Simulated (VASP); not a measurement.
# K2S (Fm-3m) in VASP: settings compared

Aim: see how the results for K2S move with the level of theory and the settings. Levels: HSE(alpha, omega). Tasks: single point.

Program: VASP 6.6.1. These are calculated values, not measurements. Logs are shortened: lines on timing, memory, paths and dates and some standing lists are left out, and cuts for length are marked.

## 1. The structure

The structure is cubic, space group Fm-3m (No. 225). Conventional cell: a = 7.414 Å, b = 7.414 Å, c = 7.414 Å, α = 90.00°, β = 90.00°, γ = 90.00°. K (site symmetry -43m) has 4 S at 3.21 Å as nearest neighbours. S (site symmetry m-3m) is surrounded by 8 K at 3.21 Å.

The cell is a database's computed one.

## 2. Single point, HSE(alpha, omega)

Contents of POSCAR:

```
K2S
1.0
    0.0000000000      3.7069394613      3.7069394613
    3.7069394613      0.0000000000      3.7069394613
    3.7069394613      3.7069394613      0.0000000000
K S
2 1
Direct
    0.2500000000      0.2500000000      0.2500000000
    0.7500000000      0.7500000000      0.7500000000
    0.0000000000      0.0000000000      0.0000000000
```

Contents of INCAR.step1:

```
ALGO = Normal
EDIFF = 1E-5
ENCUT = 520
GGA = PE
ISIF = 2
ISMEAR = -1
LASPH = True
LCHARG = False
LREAL = False
LWAVE = True
NELM = 60
PREC = Accurate
SIGMA = 0.05
```

Contents of INCAR.step2:

```
AEXX = 0.25
ALGO = Normal
EDIFF = 1E-7
ENCUT = 520
GGA = PE
HFSCREEN = 0.3
ISIF = 2
ISMEAR = -1
ISTART = 1
LASPH = True
LCHARG = False
LHFCALC = True
LREAL = False
LWAVE = False
NELM = 60
PREC = Accurate
PRECFOCK = Fast
SIGMA = 0.05
```

Contents of KPOINTS:

```
k-points
0
Gamma
  3 3 3
```

Potentials or basis: VASP PAW PBE potentials, release 64 (K_sv, S).

Run with:

```sh
$ cat potpaw_PBE.64/K_sv/POTCAR potpaw_PBE.64/S/POTCAR > POTCAR
$ cp INCAR.step1 INCAR
$ mpirun -np 1 vasp_std > vasp.out
$ cp INCAR.step2 INCAR
$ mpirun -np 1 vasp_std > vasp.out
```

OUTCAR:

```text
AEXX = 0.25
   EDIFF = 1E-7
   ENCUT = 520
   GGA = PE
   HFSCREEN = 0.3
   ISIF = 2
   ISMEAR = -1
   ISTART = 1
   LASPH = True
   LHFCALC = True
   LREAL = False
   NELM = 60
   PREC = Accurate
   PRECFOCK = Fast

 ion  position               nearest neighbor table
   1  0.250  0.250  0.250-   3 3.21   3 3.21   3 3.21   3 3.21   2 3.71   2 3.71   2 3.71   2 3.71
                             2 3.71   2 3.71
   2  0.750  0.750  0.750-   3 3.21   3 3.21   3 3.21   3 3.21   1 3.71   1 3.71   1 3.71   1 3.71
                             1 3.71   1 3.71
   3  0.000  0.000  0.000-   1 3.21   2 3.21   2 3.21   2 3.21   2 3.21   1 3.21   1 3.21   1 3.21

  LATTYP: Found a face centered cubic cell.
 ALAT       =     7.4138789226

  Lattice vectors:

 A1 = (   0.0000000000,   3.7069394613,   3.7069394613)
 A2 = (   3.7069394613,   0.0000000000,   3.7069394613)
 A3 = (   3.7069394613,   3.7069394613,   0.0000000000)

Analysis of symmetry for initial positions (statically):
=====================================================================
 Subroutine PRICEL returns:
 Original cell was already a primitive cell.

 Routine SETGRP: Setting up the symmetry group for a
 face centered cubic supercell.

 Subroutine GETGRP returns: Found 48 space group operations
 (whereof 48 operations were pure point group operations)
 out of a pool of 48 trial point group operations.

The static configuration has the point symmetry O_h .

Analysis of symmetry for dynamics (positions and initial velocities):
=====================================================================
 Subroutine PRICEL returns:
 Original cell was already a primitive cell.

 Routine SETGRP: Setting up the symmetry group for a
 face centered cubic supercell.

 Subroutine GETGRP returns: Found 48 space group operations
 (whereof 48 operations were pure point group operations)
 out of a pool of 48 trial point group operations.

The dynamic configuration has the point symmetry O_h .

 Subroutine INISYM returns: Found 48 space group operations
 (whereof 48 operations are pure point group operations),
 and found     1 'primitive' translations

----------------------------------------------------------------------------------------

                                     Primitive cell

  volume of cell :     101.8771
[... 76 lines left out ...]
   ISIF   =      2    stress and relaxation
   ISYM   =      3    0-nonsym 1-usesym 2-fastsym
   POTIM  = 0.5000    time-step for ionic-motion
   TEBEG  =    0.0;   TEEND  =   0.0 temperature during run
   PSTRESS=    0.0 pullay stress
   NELECT =      24.0000    total number of electrons
   NUPDOWN=      -1.0000    fix difference up-down
   EMIN   =  10.00;   EMAX   =-10.00  energy-range for DOS
   EFERMI =   0.00;   METHOD = LEGACY
   ISMEAR =    -1;   SIGMA  =   0.05  broadening in eV -4-tet -1-fermi 0-gaus
   EFERMI_NEDOS =   21; number of points for ismear=-14 and -15
   IALGO  =     38    algorithm
   IMIX   =      1    mixing-type and parameters
     AMIX     =   0.40;   BMIX     =  1.00
     AMIX_MAG =   1.60;   BMIX_MAG =  1.00
  volume/ion in A,a.u.               =      33.96       229.17
  Fermi-wavevector in a.u.,A,eV,Ry     =   1.011082  1.910668 13.909059  1.022287
  Thomas-Fermi vector in A             =   2.144110
   LORBIT       =      0    0 simple, 1 ext, 2 COOP (PROOUT), +10 PAW based schemes
   GGA     = PE    functional components
   LHFCALC =     T    Hartree Fock is set to
   PRECFOCK=fast      Normal, Fast or Accurate (Low or Medium for compatibility)
   ENCUT4O =  -1.0   cutoff for four orbital integrals eV
   NKREDX  =     1    reduce k-point grid by
   NKREDY  =     1    reduce k-point grid by
   NKREDZ  =     1    reduce k-point grid by
   AEXX    =    0.2500 exact exchange contribution
   HFSCREEN=    0.3000 screening length (either q_TF or 0.3 A-1)
   HFSCREENC=   0.3000 screening length for correlation (either q_TF or 0.3 A-1)
   ENCUTFOCK=  -1.0 apply spherical cutoff to Coloumb kernel
   IVDW    =     0    specifies the selected vdW correction
   LEPSILON=     F    determine dielectric tensor
   LRPA    =     F    only Hartree local field effects (RPA)
 non-spin polarized calculation
  energy-cutoff  :      520.00
  volume of cell :      101.88
 maximum number of plane-waves:      2761
  NGX = 24; NGY = 24; NGZ = 24

 number of electron      23.9999997 magnetization

 Free energy of the ion-electron system (eV)
  ---------------------------------------------------
  ext. energy  EPLUGINS =         0.00000000
  ---------------------------------------------------
  free energy    TOTEN  =       -10.56687365 eV

  energy without entropy =      -10.56687365  energy(sigma->0) =      -10.56687365

 E-fermi :   0.3304     XC(G=0):  -6.2718

 val. band max:       -0.9347544223   @ k =  -0.3333   0.3333   0.0000
 cond. band min:       2.1842419829   @ k =   0.0000   0.0000   0.0000
 fundamental gap:      3.1189964052
 Fermi energy:         0.3304101240

 k-point     1 :       0.0000    0.0000    0.0000
  band No.  band energies     occupation
      1     -32.4356      2.00000
      2     -32.3523      2.00000
      3     -14.6894      2.00000
      4     -14.6894      2.00000
      5     -14.6894      2.00000
      6     -14.4524      2.00000
[... 53 lines left out ...]
      3     -14.8627      2.00000
      4     -14.7099      2.00000
      5     -14.6800      2.00000
      6     -14.4998      2.00000
[... 8 lines left out ...]
     15       6.2713      0.00000
     16       6.3331      0.00000

------------------------ aborting loop because EDIFF is reached ----------------------------------------

  FORCE on cell =-STRESS in cart. coord.  units (eV):
  Direction    XX          YY          ZZ          XY          YZ          ZX
  --------------------------------------------------------------------------------------
  -------------------------------------------------------------------------------------
  Total        0.0784154      0.0784154      0.0784154      0.0000000     -0.0000000     -0.0000000
  in kB        1.2332054      1.2332054      1.2332054      0.0000000     -0.0000000     -0.0000000
  external PRESSURE =       1.2332054 kB  Pullay stress =       0.0000000 kB

 VOLUME and BASIS-vectors are now :
 -----------------------------------------------------------------------------
  energy-cutoff  :      520.00
  volume of cell :      101.88
      direct lattice vectors                 reciprocal lattice vectors
     0.000000000  3.706939461  3.706939461    -0.134882160  0.134882160  0.134882160
     3.706939461  0.000000000  3.706939461     0.134882160 -0.134882160  0.134882160
     3.706939461  3.706939461  0.000000000     0.134882160  0.134882160 -0.134882160

 POSITION                                       TOTAL-FORCE (eV/Angst)
 -----------------------------------------------------------------------------------
      1.85347      1.85347      1.85347        -0.000000     -0.000000     -0.000000
      5.56041      5.56041      5.56041         0.000000      0.000000      0.000000
      0.00000      0.00000      0.00000        -0.000000      0.000000      0.000000
 -----------------------------------------------------------------------------------
    total drift:                               -0.000000     -0.000000      0.000000

  FREE ENERGIE OF THE ION-ELECTRON SYSTEM (eV)
  ---------------------------------------------------
  free  energy   TOTEN  =       -10.5668736495 eV

  energy  without entropy=      -10.5668736495  energy(sigma->0) =      -10.56687365
```

Wall time 2.4 min (1 thread of Intel Xeon Platinum 8488C (Sapphire Rapids), shared host); peak memory 0.33 GiB.

Results:

```
Free energy            : -10.5669 eV
Pressure               : 0.1 GPa
Band gap on the k mesh : 3.12 eV, indirect (least direct gap 3.28 eV)
```

Caveat: the k mesh is coarse (spacing up to 0.49 Å⁻¹), so the values aren't converged, least of all with exact exchange; the PAW data sets were made with another functional, which shifts forces and pressure a little; an odd mesh through Γ misses points on the zone boundary, where band edges often lie.

[end of part 1 of 2]
